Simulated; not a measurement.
Crystal: VSe2.

```
CELL_PARAMETERS angstrom
3.35500 0.00000 0.00000
-1.67750 2.90552 0.00000
0.00000 0.00000 6.13400
ATOMIC_POSITIONS crystal
Se 0.66667 0.33333 0.75000
Se 0.33333 0.66667 0.25000
V 0.00000 0.00000 0.00000
```

```yaml
Program: an electronic-structure code
Task: relaxation of cell and atoms
Functional: revPBE
Dispersion: D3(BJ)
Potentials_or_basis: built-in PAW
Cutoff: "420 eV (not typed: the program's choice for these potentials)"
k_mesh: 9 × 9 × 5
Occupations: fermi-dirac, width 0.05 eV
Spin: collinear spin, ferromagnetic start
Starting_moments: "[0.0, 0.0, 2.0] μB"
```

At the start: volume 19.93 Å³/atom.

**Question.** Where does the relaxation end?

**Answer.** It ends after 7 steps and the volume is 17.91 Å³/atom (-10.1 %); space group P-3m1 (No. 164, to 0.05 Å); moment 0.54 μB per cell.

The path:
```
step  energy change (eV)  largest force (eV/Å)  volume (Å³)
   1              0.0000                0.4467        59.79
   2             -0.0368                0.7834        52.22
   3             -0.0896                0.0435        55.12
   4             -0.0945                0.0433        54.34
   5             -0.0963                0.0100        53.56
   6             -0.0963                0.0007        53.73
   7             -0.0951                0.0004        53.73
```

Final structure:
```yaml
crystal:
  lattice:
    - [3.28159, 0.00000, 0.00000]
    - [-1.64080, 2.84194, 0.00000]
    - [0.00000, 0.00000, 5.76150]
  atoms:
    - { symbol: Se, position: [0.66667, 0.33333, 0.72773] }
    - { symbol: Se, position: [0.33333, 0.66667, 0.27227] }
    - { symbol: V, position: [0.00000, 0.00000, 0.00000] }
```

Caveat: the plane-wave basis is chosen anew once the cell has moved, so the energies of steps on either side of that aren't comparable; the volume moved by -10 % from the deposited cell, more than functionals usually miss; the PAW data sets come from PBE, with cores solved anew for the run's functional, which leaves a small shift of forces and pressure.

Run time: the revPBE+D3(BJ) cell relaxation behind this (3 atoms in its input) needed 31 s (wall time) on 2 threads of Intel Xeon Platinum 8488C (Sapphire Rapids), with a peak memory of 0.51 GiB. Launch command: `dft run input.yaml --threads 2 --pin off --max-ram 5632MiB --backend cpu --events-out ev --progress --plain --runs-dir out`. The host was shared, and the program was a development build.
